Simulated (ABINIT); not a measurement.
# WO3 (Pm-3m) in ABINIT: convergence with k mesh

Aim: find how far k mesh must go before the results for WO3 settle, at PBE. This setting moves, with any that are tied to it; all else stays.

All numbers are computed with ABINIT 10.8.3 (patched build); they aren't measurements. Logs are shortened: lines on timing, memory, paths and dates and some standing lists are left out, and cuts for length are marked. The log counts tension as positive stress, the text compression.

**1. The crystal as given**

Symmetry: Pm-3m, No. 221, cubic system. The conventional cell has a = 3.806 Å, b = 3.806 Å, c = 3.806 Å, α = 90.00°, β = 90.00°, γ = 90.00°. W (site symmetry m-3m) has 6 O at 1.90 Å as nearest neighbours. O (site symmetry 4/mmm) has 2 W at 1.90 Å as nearest neighbours.

The cell comes from a database or a generator and needn't be the stable form of this composition.

**2. With k mesh 1 × 1 × 1**

The input, run.abi:

```
# Pseudopotentials
pp_dirpath "./"
pseudos "W.GGA_PBE-JTH.xml, O.GGA_PBE-JTH.xml"

# Structure
acell 7.1926845517 7.1926845517 7.1926845517
rprim
     1.0000000000     0.0000000000     0.0000000000
     0.0000000000     1.0000000000     0.0000000000
     0.0000000000     0.0000000000     1.0000000000
ntypat 2
znucl 74 8
natom 4
typat 1 2 2 2
xred
     0.0000000000     0.0000000000     0.0000000000
     0.5000000000     0.0000000000     0.0000000000
     0.0000000000     0.5000000000     0.0000000000
     0.0000000000     0.0000000000     0.5000000000

# Plane-wave basis
ecut 23.0
pawecutdg 45.0
pawxcdev 0
pawovlp 30

# k points
kptopt 1
ngkpt 1 1 1
nshiftk 1
shiftk 0.0 0.0 0.0

# Exchange and correlation
ixc 11

# Bands and occupations
nband 20
occopt 7
tsmear 0.00367493

# SCF cycle
nstep 100
tolvrs 1.0e-9

# Output
iomode 3
prtwf 0
prtden 0
prteig 0
prtebands 0
enunit 1
```

Potentials or basis: JTH PAW PBE v2.0.

Started as:

```bash
> abinit run.abi > log 2>&1
```

run.abo:

```text
.Version 10.8.3 of ABINIT
 Symmetries : space group Pm -3 m (#221); Bravais cP (primitive cubic)
================================================================================
 Values of the parameters that define the memory need of the present run
     intxc =       0    ionmov =       0      iscf =      17    lmnmax =      18
     lnmax =       6     mgfft =      32  mpssoang =       3    mqgrid =    3001
     natom =       4  nloc_mem =       2    nspden =       1   nspinor =       1
    nsppol =       1      nsym =      48    n1xccc =       1    ntypat =       2
    occopt =       7   xclevel =       2
       mpw =         968          nfft =       32768          nkpt =           1
 PAW method is used; the additional fine FFT grid is defined by:
   mgfftf=        45    nfftf =     91125
================================================================================
================================================================================

--------------------------------------------------------------------------------
------------- Echo of variables that govern the present computation ------------
--------------------------------------------------------------------------------
 -outvars: echo values of preprocessed input variables --------
            acell      7.1926845517E+00  7.1926845517E+00  7.1926845517E+00 Bohr
              amu      1.83850000E+02  1.59994000E+01
             ecut      2.30000000E+01 Hartree
           enunit           1
              ixc          11
         kptrlatt        1    0    0      0    1    0      0    0    1
          kptrlen      7.19268455E+00
            natom           4
            nband          20
            ngfft          32      32      32
          ngfftdg          45      45      45
             nkpt           1
            nstep         100
             nsym          48
           ntypat           2
           occopt           7
[... 241 lines left out ...]
PAW spherical_terms :  7.31162260301005E+00
internal            : -1.16619005415276E+02
'-kT*entropy'       : -1.19959423144223E-02
total_energy        : -1.16631001357590E+02
total_energy_eV     : -3.17369122619693E+03
...

--- !EnergyTermsDC
iteration_state     : {dtset: 1, }
comment             : '"Double-counting" decomposition of free energy'
band_energy         : -1.73897027802421E+01
Ewald energy        : -7.20671787295565E+01
psp_core            :  5.23268931888490E+00
xc_dc               : -3.97970573509347E+01
PAW spherical_terms :  7.40224824848443E+00
internal            : -1.16619001293364E+02
'-kT*entropy'       : -1.19959423144223E-02
total_energy_dc     : -1.16630997235678E+02
total_energy_dc_eV  : -3.17369111403399E+03
...

--- !EnergyTermsWithPAWCore
iteration_state     : {dtset: 1, }
comment             : 'Components of total free energy, including PAW core contributions'
Total energy        : -1.63678666373119E+04
Total energy DC     : -1.63678666331900E+04
Total energy (eV)   : -4.45392341090602E+05
Total energy DC (eV): -4.45392340978439E+05
...

 Cartesian components of stress tensor (hartree/bohr^3)
  sigma(1 1)= -2.29605358E-03  sigma(3 2)=  0.00000000E+00
  sigma(2 2)= -2.29605358E-03  sigma(3 1)=  0.00000000E+00
  sigma(3 3)= -2.29605358E-03  sigma(2 1)=  0.00000000E+00

-Cartesian components of stress tensor (GPa)         [Pressure=  6.7552E+01 GPa]
- sigma(1 1)= -6.75522284E+01  sigma(3 2)=  0.00000000E+00
- sigma(2 2)= -6.75522284E+01  sigma(3 1)=  0.00000000E+00
- sigma(3 3)= -6.75522284E+01  sigma(2 1)=  0.00000000E+00

== END DATASET(S) ==============================================================
================================================================================

 -outvars: echo values of variables after computation  --------
            acell      7.1926845517E+00  7.1926845517E+00  7.1926845517E+00 Bohr
           etotal     -1.1663099724E+02
            fcart     -0.0000000000E+00 -0.0000000000E+00 -0.0000000000E+00
                      -0.0000000000E+00 -0.0000000000E+00 -0.0000000000E+00
                      -0.0000000000E+00 -0.0000000000E+00 -0.0000000000E+00
                      -0.0000000000E+00 -0.0000000000E+00 -0.0000000000E+00
           strten     -2.2960535764E-03 -2.2960535764E-03 -2.2960535764E-03
                       0.0000000000E+00  0.0000000000E+00  0.0000000000E+00
           xangst      0.0000000000E+00  0.0000000000E+00  0.0000000000E+00
                       1.9031023737E+00  0.0000000000E+00  0.0000000000E+00
                       0.0000000000E+00  1.9031023737E+00  0.0000000000E+00
                       0.0000000000E+00  0.0000000000E+00  1.9031023737E+00
             xred      0.0000000000E+00  0.0000000000E+00  0.0000000000E+00
                       5.0000000000E-01  0.0000000000E+00  0.0000000000E+00
                       0.0000000000E+00  5.0000000000E-01  0.0000000000E+00
                       0.0000000000E+00  0.0000000000E+00  5.0000000000E-01
 Calculation completed.
```

It took 22 s on 1 thread of Arm Neoverse V1, shared host; peak memory 0.1 GiB.

Results:

- Free energy: -3173.6911 eV
- Pressure: 67.6 GPa

**3. With k mesh 2 × 2 × 2**

Edit run.abi of step 2 so:

```diff
@@ -28,3 +28,3 @@
 kptopt 1
-ngkpt 1 1 1
+ngkpt 2 2 2
 nshiftk 1
```

Potentials or basis: JTH PAW PBE v2.0.

Started as:

```bash
> abinit run.abi > log 2>&1
```

Run time: 15 s. Hardware: 1 thread of Arm Neoverse V1, shared host; peak memory 0.1 GiB.

The run converged. Its results:

```
Free energy : -3197.3108 eV
Pressure    : 7.6 GPa
```

**4. With k mesh 3 × 3 × 3**

Edit run.abi of step 3 so:

```diff
@@ -28,3 +28,3 @@
 kptopt 1
-ngkpt 2 2 2
+ngkpt 3 3 3
 nshiftk 1
```

Started as:

```bash
> abinit run.abi > log 2>&1
```

Wall time 15 s (1 thread of Arm Neoverse V1, shared host); peak memory 0.11 GiB.

It converged, with:

```
Free energy            : -3198.6858 eV
Pressure               : 5.2 GPa
Band gap on the k mesh : 0.76 eV, indirect (least direct gap 1.48 eV)
```

**5. With k mesh 4 × 4 × 4**

Edit run.abi of step 4 so:

```diff
@@ -28,3 +28,3 @@
 kptopt 1
-ngkpt 3 3 3
+ngkpt 4 4 4
 nshiftk 1
```

Started as:

```bash
> abinit run.abi > log 2>&1
```

Run time: 24 s. Hardware: 1 thread of Arm Neoverse V1, shared host; peak memory 0.11 GiB.

Results (log left out):

| Quantity | Value |
| --- | --- |
| Free energy | -3198.9131 eV |
| Pressure | 4.9 GPa |
| Band gap on the k mesh | 0.56 eV, indirect (least direct gap 1.59 eV) |

**6. With k mesh 5 × 5 × 5**

Edit run.abi of step 5 so:

```diff
@@ -28,3 +28,3 @@
 kptopt 1
-ngkpt 4 4 4
+ngkpt 5 5 5
 nshiftk 1
```

Potentials or basis: JTH PAW PBE v2.0.

Started as:

```bash
> abinit run.abi > log 2>&1
```

Run time: 24 s. Hardware: 1 thread of Arm Neoverse V1, shared host; peak memory 0.11 GiB.

Results (log left out):

```yaml
Free_energy: -3198.9647 eV
Pressure: 4.9 GPa
Band_gap_on_the_k_mesh: 0.72 eV, indirect (least direct gap 1.63 eV)
```

**7. With k mesh 6 × 6 × 6**

Edit run.abi of step 6 so:

```diff
@@ -28,3 +28,3 @@
 kptopt 1
-ngkpt 5 5 5
+ngkpt 6 6 6
 nshiftk 1
```

Started as:

```bash
> abinit run.abi > log 2>&1
```

Run time: 40 s. Hardware: 1 thread of Arm Neoverse V1, shared host; peak memory 0.12 GiB.

The run converged. Its results:

```
Free energy            : -3198.9781 eV
Pressure               : 4.9 GPa
Band gap on the k mesh : 0.61 eV, indirect (least direct gap 1.64 eV)
```

**8. With k mesh 7 × 7 × 7**

Edit run.abi of step 7 so:

```diff
@@ -28,3 +28,3 @@
 kptopt 1
-ngkpt 6 6 6
+ngkpt 7 7 7
 nshiftk 1
```

Started as:

```bash
> abinit run.abi > log 2>&1
```

It took 48 s on 1 thread of Arm Neoverse V1, shared host; peak memory 0.12 GiB.

Results (log left out):

- Free energy: -3198.9818 eV
- Pressure: 4.9 GPa
- Band gap on the k mesh: 0.68 eV, indirect (least direct gap 1.64 eV)

**9. With k mesh 9 × 9 × 9**

Edit run.abi of step 8 so:

```diff
@@ -28,3 +28,3 @@
 kptopt 1
-ngkpt 7 7 7
+ngkpt 9 9 9
 nshiftk 1
```

Potentials or basis: JTH PAW PBE v2.0.

Started as:

```bash
> abinit run.abi > log 2>&1
```

Wall time 59 s (1 thread of Arm Neoverse V1, shared host); peak memory 0.14 GiB.

It converged, with:

```
Free energy            : -3198.9837 eV
Pressure               : 4.9 GPa
Band gap on the k mesh : 0.66 eV, indirect (least direct gap 1.64 eV)
```

**10. With k mesh 10 × 10 × 10**

Edit run.abi of step 9 so:

```diff
@@ -28,3 +28,3 @@
 kptopt 1
-ngkpt 9 9 9
+ngkpt 10 10 10
 nshiftk 1
```

Started as:

```bash
> abinit run.abi > log 2>&1
```

Run time: 89 s. Hardware: 1 thread of Arm Neoverse V1, shared host; peak memory 0.17 GiB.

The run converged. Its results:

```
Free energy            : -3198.9839 eV
Pressure               : 4.9 GPa
Band gap on the k mesh : 0.62 eV, indirect (least direct gap 1.65 eV)
```

**11. Summary**

```csv
k mesh,"energy less the tightest run, at zero smearing (meV/atom)",pressure (GPa),SCF cycles,CPU time (s),peak memory (GiB)
1 × 1 × 1,6364.00,67.55,49,22,0.1
2 × 2 × 2,421.84,7.58,24,15,0.1
3 × 3 × 3,74.53,5.22,19,15,0.11
4 × 4 × 4,17.71,4.95,20,24,0.11
5 × 5 × 5,4.81,4.90,18,24,0.11
6 × 6 × 6,1.46,4.89,19,40,0.12
7 × 7 × 7,0.52,4.90,22,48,0.12
9 × 9 × 9,0.06,4.90,16,59,0.14
10 × 10 × 10,0.00,4.90,16,89,0.17
```

Against the tightest run, the energy stays within 1 meV/atom from 7 × 7 × 7 on; the pressure stays within 0.1 GPa from 4 × 4 × 4 on. Meshes of other sizes hit other points, so gaps and Fermi surfaces needn't settle smoothly. The tightest run that finished is the yardstick and may itself not be fully converged.

Caveats: spin-orbit coupling is left out, which moves the levels of the heavy elements; the atomic spheres overlap.
